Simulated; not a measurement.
## Relaxing TiMo

Theory: DFT PBEsol, scalar-relativistic, plane waves, PAW. Run with 420 eV cutoff, 16×16×10 k-mesh, Gaussian smearing of 0.10 eV, no spin polarisation.

What was changed: relaxed at 8 GPa.

Other phases may be more stable at this pressure.

Command:

```bash
dft run input.yaml --threads 1 --pin off --max-ram 1331MiB --backend cpu --events-out ev --progress --plain --runs-dir out
```

Input:

```yaml
crystal:
  lattice:
    - [1.5494585958, -2.2803119884, 0.0]
    - [1.5494585958, 2.2803119884, 0.0]
    - [0.0, 0.0, 4.186847345]
  atoms:
    - { symbol: Ti, position: [0.5, 0.5, 0.5] }
    - { symbol: Mo, position: [0.0, 0.0, 0.0] }
basis:
  ecutwfc: 420
kpoints:
  mp_grid: { grid: [16, 16, 10] }
hamiltonian:
  xc: pbesol
scf:
  occupations: { method: gaussian, width: 0.1 }
output:
  forces: true
  stress: true
  eigenvalues: true
relax:
  adjacent_minimum: "off"
  f_tol: 0.008
  max_steps: 50
  cell: { stress_tol: 0.08, p_target: 8.0 }
```

F is the free energy. Steps run on the plane waves of an earlier cell, but the last one, and at times one on the way, on a freshly chosen basis, so a repeated geometry can differ a little in energy. The relaxation lowers the enthalpy F + PV at the target pressure, so F itself can rise.

Steps:

```tsv
step	F − F(1) (eV)	largest force component (eV/Å)	V (Å³/atom)	P (GPa)
1	0.0000	0.000	14.793	8.13
2	-0.0020	0.000	14.814	7.82
3	-0.0010	0.000	14.803	7.99
4	-0.0010	0.000	14.803	7.99
```

Relaxed structure:

```xyz
2
Lattice="1.5487 -2.2821 0.0000 1.5487 2.2821 0.0000 0.0000 0.0000 4.1882" Properties=species:S:1:pos:R:3 pbc="T T T"
Ti    1.5487    0.0000    2.0941
Mo    0.0000    0.0000    0.0000
```

It takes space group Cmmm (No. 65, orthorhombic). The conventional cell has a = 3.097 Å, b = 4.564 Å, c = 4.188 Å, α = 90.00°, β = 90.00°, γ = 90.00°. Around Ti (site symmetry mmm) lie 4 Mo at 2.60 Å and 4 Ti at 2.76 Å. Mo (site symmetry mmm) has 4 Ti at 2.60 Å and 4 Mo at 2.76 Å as nearest neighbours.

The run converged. The run took of the order of 50 core-seconds.